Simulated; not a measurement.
Input and command of a calculation (plane waves; scalar-relativistic PAW potentials unless the input names others):

```yaml
crystal:
  lattice:
    - [0.0, 4.0023528895, 4.0023528895]
    - [4.0023528895, 0.0, 4.0023528895]
    - [4.0023528895, 4.0023528895, 0.0]
  atoms:
    - { symbol: Na, position: [0.5, 0.5, 0.5] }
    - { symbol: Na, position: [0.75, 0.75, 0.75] }
    - { symbol: Au, position: [0.125, 0.125, 0.125] }
    - { symbol: Au, position: [0.625, 0.125, 0.125] }
    - { symbol: Au, position: [0.125, 0.125, 0.625] }
    - { symbol: Au, position: [0.125, 0.625, 0.125] }
basis:
  ecutwfc: 500
kpoints:
  mp_grid: { grid: [8, 8, 8] }
hamiltonian:
  xc: r2scan
scf:
  occupations: { method: gaussian, width: 0.1 }
  max_iter: 5
output:
  forces: true
  eigenvalues: true
  stress: true
```

```bash
dft run input.yaml --threads 1 --pin off --max-ram 2560MiB --backend cpu --events-out ev --progress --plain --runs-dir out
```

Abridged log:
```
Basis set: ecut = 500 eV, 3287 PW (Γ), exchange–correlation on 180×180×180 points (64 copies of the dense FFT grid, shifted against one another)
Bands: 57, of which v1, the nominal top of the filled ones, is band 47 counted from 1 (46 counted from 0)
Symmetry: 48 space group operations
k-points: 29 of 512
SCF iter   1: F=—  HF=-55633.512925 eV  |F-HF|=—  |Δ(HF+E_count)|=         —  Δρ=1.14e-2  dr2=1.80e-1  dr2_τ=3.15e-2  ethr=1.77e-3  ⟨swp⟩=6.3  Hψ=5881  notcnv=0  defer=32
SCF iter   2: F=—  HF=-55633.558034 eV  |F-HF|=—  |Δ(HF+E_count)|=   4.51e-2  Δρ=1.30e-2  dr2=2.05e-1  dr2_τ=2.72e-2  ethr=1.92e-4  ⟨swp⟩=2.0  Hψ=3316  notcnv=0  defer=120
SCF iter   3: F=—  HF=-55633.496714 eV  |F-HF|=—  |Δ(HF+E_count)|=   6.13e-2  Δρ=1.37e-3  dr2=1.81e-3  dr2_τ=1.24e-4  ethr=1.92e-4  ⟨swp⟩=7.1  Hψ=10971  notcnv=0
SCF iter   4: F=—  HF=-55633.496619 eV  |F-HF|=—  |Δ(HF+E_count)|=   9.53e-5  Δρ=3.62e-4  dr2=9.08e-5  dr2_τ=9.60e-6  ethr=1.92e-6  ⟨swp⟩=4.9  Hψ=8346  notcnv=0
SCF iter   5: F=—  HF=-55633.496606 eV  |F-HF|=—  |Δ(HF+E_count)|=   1.31e-5  Δρ=6.88e-5  dr2=2.95e-6  dr2_τ=3.26e-7  ethr=9.66e-8  ⟨swp⟩=3.1  Hψ=5147  notcnv=0
```

Task: What is wrong with this input?

Result: The fault is too few SCF iterations (scf.max_iter: not typed → 5, the first being the value of the sound run). Setting it back cures it. The log, from which this was withheld above, says: «Error: did not converge after 5 iterations: dr2 = 2.95e-6 (threshold 1.00e-7), under the density mixer `msr1`, which `scf.mixing.algorithm: auto` chose by the deck's other keys (type `scf.mixing.algorithm: msr1` to keep it); raise `scf.max_iter`, which need not help a stalled SCF, or adjust the mixing (`scf.mixing`) or, under a smearing, its width (`scf.occupations.width` …» The run stopped without converging. A reference run from the same start on usual settings converged with pressure -4.11 GPa, largest force 0.000 eV/Å, no gap on the mesh.

Time and hardware: of two timed runs behind this (inputs of 6 atoms; 1 unconverged or failed), the shorter lasted 23 s of wall time and the longer 25 s, on one thread (processor not recorded). The program was a development build.
